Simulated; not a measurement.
CaNi3:

```xyz
12
Lattice="2.4886 1.4368 7.9971 -2.4886 1.4368 7.9971 0.0000 -2.8736 7.9971" Properties=species:S:1:pos:R:3 pbc="T T T"
Ni    0.0000    0.0000   11.9956
Ni    0.0000    0.0000    7.9779
Ni    0.0000    0.0000   16.0133
Ni    1.2382   -0.7149    9.9408
Ni    0.0000    1.4297    9.9408
Ni   -1.2382   -0.7149    9.9408
Ni   -1.2382    0.7149   14.0504
Ni    0.0000   -1.4297   14.0504
Ni    1.2382    0.7149   14.0504
Ca    0.0000    0.0000    0.0000
Ca    0.0000    0.0000    3.3661
Ca    0.0000    0.0000   20.6251
```

The cell is a database's computed one.

- Program: an electronic-structure code
- Task: relaxation of cell and atoms
- Functional: PBE
- Potentials or basis: built-in PAW
- Cutoff: 420 eV (not typed: the program's choice for these potentials)
- k mesh: 6 × 6 × 6
- Occupations: fermi-dirac, width 0.05 eV
- Spin: collinear spin, ferromagnetic start
- Starting moments: [1.0, 1.0, 1.0, 1.0, 1.0, 1.0, 1.0, 1.0, 1.0, 0.0, 0.0, 0.0] μB

At the start: volume 14.30 Å³/atom.

Question: Where does the relaxation end?

Answer: It ends after 5 steps and the volume is 14.64 Å³/atom (+2.4 %); space group R-3m (No. 166, to 0.05 Å); moment 2.44 μB per cell.

The path:
| step | energy change (eV) | largest force (eV/Å) | volume (Å³) |
| --- | --- | --- | --- |
| 1 | 0.0000 | 0.0287 | 171.56 |
| 2 | -0.0328 | 0.0292 | 174.61 |
| 3 | -0.0356 | 0.0325 | 175.63 |
| 4 | -0.0360 | 0.0043 | 175.65 |
| 5 | -0.0367 | 0.0043 | 175.65 |

Final structure:
```
CELL_PARAMETERS angstrom
2.50130 1.44412 8.10431
-2.50130 1.44412 8.10431
0.00000 -2.88825 8.10431
ATOMIC_POSITIONS crystal
Ni 0.50000 0.50000 0.50000
Ni 0.33232 0.33232 0.33232
Ni 0.66768 0.66768 0.66768
Ni 0.57972 0.08282 0.57972
Ni 0.57972 0.57972 0.08282
Ni 0.08282 0.57972 0.57972
Ni 0.42028 0.91718 0.42028
Ni 0.42028 0.42028 0.91718
Ni 0.91718 0.42028 0.42028
Ca 0.00000 0.00000 0.00000
Ca 0.14019 0.14019 0.14019
Ca 0.85981 0.85981 0.85981
```

Caveat: the plane-wave basis is chosen anew once the cell has moved, so the energies of steps on either side of that aren't comparable.

Run time: the PBE cell relaxation behind this (12 atoms in its input) took 5.1 min on 4 threads of Intel Xeon at 2.5 GHz (Skylake/Cascade Lake), with a peak memory of 1.5 GiB. Launch command: `dft run input.yaml --threads 4 --pin off --max-ram 11264MiB --backend cpu --events-out ev --progress --plain --runs-dir out`. The host was shared, and the program was a development build.
